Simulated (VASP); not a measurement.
# CeH2 under changes of volume

One of the cells (14.848 Å³/atom); the others are scaled copies at fixed shape and fractional positions:

```
CELL_PARAMETERS angstrom
0.00000 2.81351 2.81351
2.81351 0.00000 2.81351
2.81351 2.81351 0.00000
ATOMIC_POSITIONS crystal
Ce 0.00000 0.00000 0.00000
H 0.75000 0.75000 0.75000
H 0.25000 0.25000 0.25000
```

* Program: VASP 6.6.1
* Functional: PBE
* Potentials or basis: VASP PAW PBE potentials, release 64 (Ce, H)
* Cutoff: 520 eV
* k mesh: 8 × 8 × 8
* Occupations: fermi-dirac, width 0.05 eV
* Spin: collinear spin, ferromagnetic start
* Starting moments: [1.0, 0.0, 0.0] μB

| volume (Å³/atom) | energy over the lowest point (meV/atom) | pressure (GPa) | moment (μB per cell) |
| --- | --- | --- | --- |
| 13.683 | 0.00 | -0.4 | 0.83 |
| 13.974 | 2.01 | -1.7 | 0.88 |
| 14.265 | 6.06 | -2.7 | 0.92 |
| 14.848 | 19.26 | -4.5 | 1.02 |
| 15.139 | 28.01 | -5.2 | 1.06 |
| 15.430 | ? | ? | ? |

What does the run at 15.430 Å³/atom give?

Energy over the lowest point 38.10 meV/atom; pressure -5.9 GPa; moment 1.10 μB per cell.

Worked out: A Birch-Murnaghan fit of order 3 (a polynomial in V^(-2/3)) to the other rows has its minimum at 13.57 Å³/atom, just outside them, with B0 = V·E''(V) = 62 GPa and B' = 5.0. It gives 37.95 meV/atom at 15.430 Å³/atom, against the run's 38.10, and -dE/dV = -5.8 GPa, against -5.9. A straight line through the other rows of the moment, of slope 0.159 μB per Å³/atom, extrapolates to 1.11 μB, against the run's 1.10.

Energies are extrapolated to zero smearing.

Caveats: the magnetic or orbital state may not be the lowest; without U or exact exchange the f levels are misplaced, which can close gaps and shift moments and volumes.

Run times: 6 timed runs behind this (PBE equation of state; inputs of 3 atoms) took 95 s to 2.1 min of wall time each (median 2 min), on one MPI rank of Intel Xeon Platinum 8375C (Ice Lake). Launch command: `mpirun -np 1 vasp_std > vasp.out`. The hosts were shared, so the times are rough.
